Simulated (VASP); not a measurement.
A run of VASP 6.6.1:

INCAR

```
ALGO = Normal ; EDIFF = 1E-6
ENCUT = 520 ; GGA = PE
ISIF = 2 ; ISMEAR = 0
ISPIN = 2 ; LASPH = T
LCHARG = T ; LELF = T
LORBIT = 11 ; LREAL = F
LVHAR = T ; LWAVE = F
MAGMOM = 0 1 ; NBANDS = 18
NELM = 150 ; PREC = Accurate
SIGMA = 0.1
```

File KPOINTS:

```
k-points
0
Gamma
  6 6 6
```

The input POSCAR:

```
NaS
1.0
    0.0000000000      2.8699900000      2.8699900000
    2.8699900000      0.0000000000      2.8699900000
    2.8699900000      2.8699900000      0.0000000000
Na S
1 1
Direct
    0.0000000000      0.0000000000      0.0000000000
    0.5000000000      0.5000000000      0.5000000000
```

Potentials or basis: VASP PAW PBE potentials, release 64 (Na_pv, S).

The run is started by

```console
$ cat potpaw_PBE.64/Na_pv/POTCAR potpaw_PBE.64/S/POTCAR > POTCAR
$ mpirun -np 1 vasp_std > vasp.out
```

Hardware: 1 thread of Intel(R) Xeon(R) Platinum 8175M CPU @ 2.50GHz (Skylake/Cascade Lake), with other jobs on the host.

Q: Estimate the wall time of this run.

A: It took 32 s on 1 thread of Intel(R) Xeon(R) Platinum 8175M CPU @ 2.50GHz (Skylake/Cascade Lake), on a shared host, peak memory 0.18 GiB. Counts: scf iterations 13, k points 16.
